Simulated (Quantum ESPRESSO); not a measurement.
# AlAs under changes of volume

One of the cells (22.675 Å³/atom); the others are scaled copies at fixed shape and fractional positions:

```xyz
2
Lattice="0.0000 2.8304 2.8304 2.8304 0.0000 2.8304 2.8304 2.8304 0.0000" Properties=species:S:1:pos:R:3 pbc="T T T"
As    4.2456    4.2456    4.2456
Al    0.0000    0.0000    0.0000
```

```yaml
Program: Quantum ESPRESSO 7.5
Functional: LDA
Potentials_or_basis: GBRV 1.5 LDA
Cutoff: 612 eV
Density_cutoff: 4898 eV
k_mesh: 8 × 8 × 8
Occupations: fermi-dirac, width 0.05 eV
Spin: no spin polarisation
```

```tsv
volume (Å³/atom)	energy over the lowest point (meV/atom)	pressure (GPa)	gap on the mesh (eV)
21.314	12.90	4.1	1.22
21.768	3.92	2.2	1.26
22.221	0.00	0.5	1.30
22.675	0.57	-1.0	1.33
23.128	5.21	-2.3	1.36
23.582	13.48	-3.5	1.40
24.035	?	?	?
```

Question: What does the run at 24.035 Å³/atom give?

Answer: Energy over the lowest point 25.01 meV/atom; pressure -4.6 GPa; gap on the mesh 1.38 eV.

Worked out: A Birch-Murnaghan fit of order 3 (a polynomial in V^(-2/3)) to the other rows has its minimum at 22.38 Å³/atom with B0 = V·E''(V) = 76 GPa and B' = 4.4. It gives 25.00 meV/atom at 24.035 Å³/atom, against the run's 25.01, and -dE/dV = -4.6 GPa, against -4.6. A straight line through the other rows of the gap, of slope 1.74 eV per unit of ln V, extrapolates to 1.43 eV, against the run's 1.38.

Energies are extrapolated to zero smearing.

A mesh can miss the band edges. Spin-orbit coupling on As is left out.

Time and hardware: 7 timed runs behind this (LDA single point; inputs of 2 atoms) took 7.6 to 10 s of wall time each (median 9.7 s), on one thread of Intel Xeon at 2.6 GHz (Ice Lake). Launch command: `OMP_NUM_THREADS=1 pw.x -in pw.in > pw.out`. The hosts were shared with other jobs.
